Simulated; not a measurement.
Runs of the program on SrC2. The structure is monoclinic, space group C2/c (No. 15). Conventional cell: a = 7.046 Å, b = 4.468 Å, c = 7.684 Å, α = 90.00°, β = 107.22°, γ = 90.00°. Around Sr (site symmetry 2) lie 8 C at 2.76 to 3.03 Å. C (site symmetry 1) has 1 C at 1.18 Å as nearest neighbours.

```tsv
task	level	potentials or basis	cell	k mesh	cutoff (eV)	smearing	driver	other keys	mesh quality	gap on the mesh (eV)	pressure (GPa)	largest force (eV/Å)
projected density of states	HISS	built-in PAW	volume scaled by 0.88	4 × 4 × 2	420	fermi-dirac 0.05 eV	chain	-	coarse	4.24	21.4	(b)
density of states	CAM-B3LYP	built-in PAW large core	as given	4 × 4 × 2	420	gaussian 0.05 eV	chain	kpoints.mp_grid.shift = [0.5, 0.5, 0.5]	coarse	7.23	6.5	(a)
electrostatic potential	LDA	JTH PAW LDA	as given	7 × 7 × 4	780	cold 0.05 eV	chain	-	not flagged	2.38	3.9	7.40
electrostatic potential	LDA	JTH PAW LDA	as given	7 × 7 × 4	780	cold 0.05 eV	-	-	not flagged	2.38	3.9	7.40
```

Alike in all rows: no spin polarisation.

**Question.** Fill in the values left out.

**Answer.** (a) 5.97; (b) 12.42.

Caveats: some runs use coarse meshes; the thresholds are loose for stress (some runs); odd divisions of the mesh miss points on the zone boundary, where band edges often lie, so the gap on the mesh can be too wide (some runs); forces of over 1 eV/Å show positions far from the minimum, so gaps and moduli don't describe the material at rest (some runs); the PAW data sets were made with another functional, which shifts forces and pressure a little (some runs); the potentials were made for another functional, which shifts forces and pressure (some runs); this set keeps more shells in the core, which shifts pressures and gaps (some runs).

A k mesh can miss the band edges, and the runs leave out spin-orbit coupling on Sr.

Runs at the PBE level aren't shown here.

Time and hardware: 4 timed runs behind this (inputs of 6 atoms) needed 13 to 31 s of wall time each, on 2 threads of Arm Neoverse V1. The hosts were shared with other jobs. The program was a development build.
